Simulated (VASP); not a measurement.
# SiO₂: A learned difference between two levels of theory, by structures for the difference

SiO₂, P4_12_12 (no. 92), 24 atoms in the cell. PBE, delta-learned machine-learned force field; PAW potentials Si, O (PBE set).

| Structures for the difference | Force error with the learned difference (meV/Å) | Force error of the base level alone (meV/Å) | Time for a frame with the difference (s) | Time for a frame at the target level (s) | Time (s) |
|---|---|---|---|---|---|
| 8 | 5.5 | 160.9 | 22.1 | 56.4 | 1249 |
| 30 | 2.8 | 160.9 | 15.3 | 47.4 | 2350 |

## Input of the first row

INCAR.step1:
```
SYSTEM = SiO2
ALGO     = Normal         ! electronic algorithm
EDIFF    = 1E-6           ! SCF threshold, eV
ENCUT    = 520            ! plane-wave cutoff, eV
GGA      = PE             ! functional
IBRION   = 11             ! ionic algorithm
ISIF     = 2              ! what is computed and relaxed
ISMEAR   = 0              ! smearing method
ISYM     = 0            
KPAR     = 4            
LASPH    = .True.         ! aspherical terms in the spheres
LCHARG   = .False.        ! write CHGCAR
LREAL    = Auto         
LWAVE    = .False.        ! write WAVECAR
NCORE    = 2            
NELM     = 80             ! most SCF steps
NELMIN   = 4            
NSW      = 8              ! ionic steps
PREC     = Normal         ! precision mode
SIGMA    = 0.05           ! smearing width, eV
```

INCAR.step2, as INCAR.step1 but for:
```
- GGA = PE
+ LMIXTAU = .True.
+ METAGGA = R2SCAN
```

INCAR.step3:
```
SYSTEM = SiO2
LCHARG   = .False.        ! write CHGCAR
LWAVE    = .False.        ! write WAVECAR
ML_CTIFOR= 0.002        
ML_ICRITERIA= 0            
ML_LMLFF = .True.       
ML_MODE  = select        
```

INCAR.step4:
```
SYSTEM = SiO2
LCHARG   = .False.        ! write CHGCAR
LWAVE    = .False.        ! write WAVECAR
ML_LMLFF = .True.       
ML_MODE  = refit         
```

INCAR.step7:
```
SYSTEM = SiO2
ALGO     = Normal         ! electronic algorithm
EDIFF    = 1E-6           ! SCF threshold, eV
ENCUT    = 520            ! plane-wave cutoff, eV
GGA      = PE             ! functional
IBRION   = 11             ! ionic algorithm
ISIF     = 2              ! what is computed and relaxed
ISMEAR   = 0              ! smearing method
ISYM     = 0            
KPAR     = 4            
LASPH    = .True.         ! aspherical terms in the spheres
LCHARG   = .False.        ! write CHGCAR
LREAL    = Auto         
LWAVE    = .False.        ! write WAVECAR
ML_LMLFF = .True.       
ML_MODE  = delta        
ML_OUTPUT_MODE= 1            
NCORE    = 2            
NELM     = 80             ! most SCF steps
NELMIN   = 4            
NSW      = 8              ! ionic steps
PREC     = Normal         ! precision mode
SIGMA    = 0.05           ! smearing width, eV
```

KPOINTS.step1:
```
k-points
0
Monkhorst-Pack
  2 2 2
```

KPOINTS.step3:
```
k-points
0
Gamma
  1 1 1
```

POSCAR.fr.step1:
```
  0.491205408132    0.686171686098    0.756023731075
  0.027216907907    0.203607787176    0.708832765373
  0.701820880758    0.994627093395    0.501083864556
  0.212150337029    0.513141724177    0.462408029363
  0.523755144154    0.291290428275    0.240596354261
  0.989435378478    0.795346438477    0.224114747649
  0.315621927425    0.001762863806    0.986594643838
  0.813023336763    0.494182562614    0.977231740962
  0.192152482038    0.059628318892    0.801838932534
  0.658500982341    0.530431239768    0.823231591042
  0.449127375579    0.185298662592    0.049947250999
  0.939387376020    0.689183285073    0.021748194309
  0.795388412345    0.921506374444    0.276592075223
  0.372396240473    0.471303099057    0.285125105613
  0.563562172613    0.823261481714    0.580121796525
  0.118398422972    0.303840650928    0.512300341883
  0.443351475167    0.808603337105    0.949431385138
  0.979913574568    0.352698161967    0.877667343896
  0.850150335523    0.053594135448    0.672670026121
  0.296920101441    0.591912660595    0.672262143880
  0.566638039440    0.192153931553    0.439983962432
  0.054780219878    0.661713785616    0.405213118929
  0.171002869253    0.939255729683    0.172471277429
  0.726252018203    0.387091378968    0.165764247127

  0.484484560480    0.727456795110    0.729404301067
  0.006639468696    0.184874182987    0.693890227216
  0.698118918124    0.973755691222    0.427932780230
  0.184370242341    0.522887786993    0.496700048994
  0.480370475625    0.292594101284    0.254511141959
  0.986506832606    0.761650584533    0.201025863585
  0.299664447858    0.994251950163    0.959260839410
  0.774194165237    0.461943930499    0.963995217688
  0.177360573765    0.046059360047    0.758726302371
  0.620876575371    0.542677088439    0.813541420300
  0.365760207418    0.186729403941    0.071690573178
  0.930374300141    0.628539304171    0.006701527998
  0.785359187128    0.899646606273    0.232975101563
  0.360226294037    0.462520596140    0.343067536709
  0.562560130074    0.802442335578    0.519382905289
  0.082395809198    0.320203327184    0.512602362527
  0.469189104874    0.869986492551    0.912993224727
  0.906772431437    0.305101149464    0.860685141655
  0.852231331683    0.036717675048    0.592732173371
  0.292134052854    0.610412040304    0.692649388097
  0.554869476551    0.158584915876    0.419170728437
  0.036138910199    0.655723219517    0.395161685304
  0.164362042297    0.897178036038    0.129498910479
  0.674073213105    0.388922598001    0.160075148148

  0.398027850290    0.711480827258    0.680469747363
  0.875003317223    0.252150044956    0.639614595354
  0.627986986037    0.977888410879    0.395196647037
  0.117260111883    0.520987968597    0.411307017698
  0.442151064975    0.315906967693    0.178032110166
  0.916964576532    0.840253791781    0.120760455518
  0.198554842381    0.083216537164    0.889282709816
  0.700693113450    0.534537223801    0.931612788975
  0.066891008717    0.201950929572    0.739708896258
  0.506564427195    0.615448561326    0.851331410195
  0.340171527127    0.230581465204    0.998504865434
  0.854643752978    0.700022282084    0.917173101333
  0.724140055384    0.945058084288    0.190432719896
  0.264356783018    0.438692117055    0.259892567203
  0.519648942256    0.796226185658    0.475177711218
  0.927029710953    0.400747415571    0.456485998838
  0.310481844451    0.906759138094    0.784671813123
  0.754020985971    0.337593137547    0.814510599708
  0.769292924862    0.078575096718    0.557347486380
  0.224208814460    0.578501455899    0.621366966842
  0.467339030341    0.133371924806    0.327718050315
  0.017145236486    0.712671814731    0.310452248271
  0.061150965127    0.001054511925    0.055762780612
  0.625770159049    0.464863646275    0.154528643769

[... 45 lines left out ...]
  0.552104957898    0.004842467682    0.281890924546
  0.096713939767    0.617835307946    0.270615029309
  0.033712418861    0.897631908712    0.066732858280
  0.544377585385    0.364466758839    0.170503552958

  0.485229756730    0.865494552823    0.749583968690
  0.980124362227    0.493737357943    0.787581390160
  0.737590938880    0.188221878690    0.557442557832
  0.226014834747    0.649426895004    0.473055535741
  0.482621760990    0.395958258932    0.284605821429
  0.978567941129    0.980005732854    0.287300868765
  0.237344654713    0.183113603173    0.961009814844
  0.730314846889    0.704446217938    0.087796204366
  0.173956281775    0.386284270890    0.861789137237
  0.547269183678    0.745978581432    0.940606853112
  0.427759897307    0.234810366126    0.105885102173
  0.780799038329    0.883198597589    0.215832966814
  0.935432755098    0.146759459026    0.436324681085
  0.289900955391    0.490463714556    0.318742776894
  0.661029030332    0.976526947342    0.660350858421
  0.016433364779    0.601277917429    0.594490376558
  0.275316171668    0.978755764619    0.856702274541
  0.892207804609    0.642356717081    0.946430607941
  0.839413998000    0.317350300268    0.714706546486
  0.402888672302    0.696037219506    0.611347328420
  0.547465024647    0.260137457809    0.462923714122
  0.125144432100    0.806083117615    0.352614134621
  0.070895466405    0.103410169722    0.112162695191
  0.658665035014    0.524267248302    0.224920382924

  0.473318908514    0.934265149844    0.732842542286
  0.903790132889    0.430789922855    0.739214137406
  0.738010783720    0.136813958780    0.446156419472
  0.221575437424    0.653024210741    0.522520573096
  0.454001423798    0.401988868673    0.233956518667
  0.007127033291    0.909729013207    0.223677948299
  0.190288771036    0.211159270836    0.965072147919
  0.683993705248    0.689852444097    0.021586613928
  0.985839287453    0.277476133881    0.873207745913
  0.528859163451    0.818643456884    0.930219160693
  0.327295911978    0.368348247083    0.043328370234
  0.886503328027    0.807235438223    0.037191294969
  0.811232578996    0.947277836640    0.349307633127
  0.318125848987    0.465727369992    0.426474295852
  0.664756746410    0.036800380477    0.644960951668
  0.067465668192    0.569778928331    0.670661404079
  0.295064222736    0.098396926020    0.783686962010
  0.724918902331    0.521106198451    0.856887226499
  0.864349059106    0.312591593679    0.536976272191
  0.351593293783    0.811009900053    0.592855900870
  0.575871427770    0.214609322326    0.272086579169
  0.131805871723    0.770238339047    0.342157015098
  0.138699964263    0.095002217609    0.158208691686
  0.611694844107    0.571120582643    0.197786966490
```

POSCAR.fr.step2:
```
  0.491205408132    0.686171686098    0.756023731075
  0.027216907907    0.203607787176    0.708832765373
  0.701820880758    0.994627093395    0.501083864556
  0.212150337029    0.513141724177    0.462408029363
  0.523755144154    0.291290428275    0.240596354261
  0.989435378478    0.795346438477    0.224114747649
  0.315621927425    0.001762863806    0.986594643838
  0.813023336763    0.494182562614    0.977231740962
  0.192152482038    0.059628318892    0.801838932534
  0.658500982341    0.530431239768    0.823231591042
  0.449127375579    0.185298662592    0.049947250999
  0.939387376020    0.689183285073    0.021748194309
  0.795388412345    0.921506374444    0.276592075223
  0.372396240473    0.471303099057    0.285125105613
  0.563562172613    0.823261481714    0.580121796525
  0.118398422972    0.303840650928    0.512300341883
  0.443351475167    0.808603337105    0.949431385138
  0.979913574568    0.352698161967    0.877667343896
  0.850150335523    0.053594135448    0.672670026121
  0.296920101441    0.591912660595    0.672262143880
  0.566638039440    0.192153931553    0.439983962432
  0.054780219878    0.661713785616    0.405213118929
  0.171002869253    0.939255729683    0.172471277429
  0.726252018203    0.387091378968    0.165764247127

  0.484484560480    0.727456795110    0.729404301067
  0.006639468696    0.184874182987    0.693890227216
  0.698118918124    0.973755691222    0.427932780230
  0.184370242341    0.522887786993    0.496700048994
  0.480370475625    0.292594101284    0.254511141959
  0.986506832606    0.761650584533    0.201025863585
  0.299664447858    0.994251950163    0.959260839410
  0.774194165237    0.461943930499    0.963995217688
  0.177360573765    0.046059360047    0.758726302371
  0.620876575371    0.542677088439    0.813541420300
  0.365760207418    0.186729403941    0.071690573178
  0.930374300141    0.628539304171    0.006701527998
  0.785359187128    0.899646606273    0.232975101563
  0.360226294037    0.462520596140    0.343067536709
  0.562560130074    0.802442335578    0.519382905289
  0.082395809198    0.320203327184    0.512602362527
  0.469189104874    0.869986492551    0.912993224727
  0.906772431437    0.305101149464    0.860685141655
  0.852231331683    0.036717675048    0.592732173371
  0.292134052854    0.610412040304    0.692649388097
  0.554869476551    0.158584915876    0.419170728437
  0.036138910199    0.655723219517    0.395161685304
  0.164362042297    0.897178036038    0.129498910479
  0.674073213105    0.388922598001    0.160075148148

  0.398027850290    0.711480827258    0.680469747363
  0.875003317223    0.252150044956    0.639614595354
  0.627986986037    0.977888410879    0.395196647037
  0.117260111883    0.520987968597    0.411307017698
  0.442151064975    0.315906967693    0.178032110166
  0.916964576532    0.840253791781    0.120760455518
  0.198554842381    0.083216537164    0.889282709816
  0.700693113450    0.534537223801    0.931612788975
  0.066891008717    0.201950929572    0.739708896258
  0.506564427195    0.615448561326    0.851331410195
  0.340171527127    0.230581465204    0.998504865434
  0.854643752978    0.700022282084    0.917173101333
  0.724140055384    0.945058084288    0.190432719896
  0.264356783018    0.438692117055    0.259892567203
  0.519648942256    0.796226185658    0.475177711218
  0.927029710953    0.400747415571    0.456485998838
  0.310481844451    0.906759138094    0.784671813123
  0.754020985971    0.337593137547    0.814510599708
  0.769292924862    0.078575096718    0.557347486380
  0.224208814460    0.578501455899    0.621366966842
  0.467339030341    0.133371924806    0.327718050315
  0.017145236486    0.712671814731    0.310452248271
  0.061150965127    0.001054511925    0.055762780612
  0.625770159049    0.464863646275    0.154528643769

[... 45 lines left out ...]
  0.552104957898    0.004842467682    0.281890924546
  0.096713939767    0.617835307946    0.270615029309
  0.033712418861    0.897631908712    0.066732858280
  0.544377585385    0.364466758839    0.170503552958

  0.485229756730    0.865494552823    0.749583968690
  0.980124362227    0.493737357943    0.787581390160
  0.737590938880    0.188221878690    0.557442557832
  0.226014834747    0.649426895004    0.473055535741
  0.482621760990    0.395958258932    0.284605821429
  0.978567941129    0.980005732854    0.287300868765
  0.237344654713    0.183113603173    0.961009814844
  0.730314846889    0.704446217938    0.087796204366
  0.173956281775    0.386284270890    0.861789137237
  0.547269183678    0.745978581432    0.940606853112
  0.427759897307    0.234810366126    0.105885102173
  0.780799038329    0.883198597589    0.215832966814
  0.935432755098    0.146759459026    0.436324681085
  0.289900955391    0.490463714556    0.318742776894
  0.661029030332    0.976526947342    0.660350858421
  0.016433364779    0.601277917429    0.594490376558
  0.275316171668    0.978755764619    0.856702274541
  0.892207804609    0.642356717081    0.946430607941
  0.839413998000    0.317350300268    0.714706546486
  0.402888672302    0.696037219506    0.611347328420
  0.547465024647    0.260137457809    0.462923714122
  0.125144432100    0.806083117615    0.352614134621
  0.070895466405    0.103410169722    0.112162695191
  0.658665035014    0.524267248302    0.224920382924

  0.473318908514    0.934265149844    0.732842542286
  0.903790132889    0.430789922855    0.739214137406
  0.738010783720    0.136813958780    0.446156419472
  0.221575437424    0.653024210741    0.522520573096
  0.454001423798    0.401988868673    0.233956518667
  0.007127033291    0.909729013207    0.223677948299
  0.190288771036    0.211159270836    0.965072147919
  0.683993705248    0.689852444097    0.021586613928
  0.985839287453    0.277476133881    0.873207745913
  0.528859163451    0.818643456884    0.930219160693
  0.327295911978    0.368348247083    0.043328370234
  0.886503328027    0.807235438223    0.037191294969
  0.811232578996    0.947277836640    0.349307633127
  0.318125848987    0.465727369992    0.426474295852
  0.664756746410    0.036800380477    0.644960951668
  0.067465668192    0.569778928331    0.670661404079
  0.295064222736    0.098396926020    0.783686962010
  0.724918902331    0.521106198451    0.856887226499
  0.864349059106    0.312591593679    0.536976272191
  0.351593293783    0.811009900053    0.592855900870
  0.575871427770    0.214609322326    0.272086579169
  0.131805871723    0.770238339047    0.342157015098
  0.138699964263    0.095002217609    0.158208691686
  0.611694844107    0.571120582643    0.197786966490
```

6 further input files aren't shown.

Commands (each step's output is kept before the next begins):
```
cat potpaw_PBE.64/Si/POTCAR potpaw_PBE.64/O/POTCAR > POTCAR
# POSCAR.fr: 7 further structures after the one in POSCAR, taken evenly from ML_AB
cp INCAR.step1 INCAR
cp KPOINTS.step1 KPOINTS
cp POSCAR.step1 POSCAR
mpirun -np 8 vasp_std < POSCAR.fr > vasp.out
# POSCAR.fr: 7 further structures after the one in POSCAR, taken evenly from ML_AB
cp INCAR.step2 INCAR
mpirun -np 8 vasp_std < POSCAR.fr > vasp.out
# ML_AB written from the two interactive runs: energies, forces and stresses of the target level less those of the base level
cp INCAR.step3 INCAR
cp KPOINTS.step3 KPOINTS
cp POSCAR.step3 POSCAR
mpirun -np 8 vasp_gam > vasp.out
cp ML_ABN ML_AB
cp INCAR.step4 INCAR
mpirun -np 8 vasp_gam > vasp.out
# POSCAR.test: 7 further structures after the one in POSCAR, taken evenly from XDATCAR of a force-field run
cp INCAR.step1 INCAR
cp KPOINTS.step1 KPOINTS
cp POSCAR.step5 POSCAR
mpirun -np 8 vasp_std < POSCAR.test > vasp.out
# POSCAR.test: 7 further structures after the one in POSCAR, taken evenly from XDATCAR of a force-field run
cp INCAR.step2 INCAR
mpirun -np 8 vasp_std < POSCAR.test > vasp.out
cp ML_FFN ML_FF
# POSCAR.test: 7 further structures after the one in POSCAR, taken evenly from XDATCAR of a force-field run
cp INCAR.step7 INCAR
mpirun -np 8 vasp_std < POSCAR.test > vasp.out
```

Changes of the last row against the first:
```
(steps 1 and 2)
- NSW = 8
+ NSW = 30
```

VASP 6.6.1 took 1249 s on 8 cores (Intel Xeon Platinum 8488C (Sapphire Rapids)), a shared host.
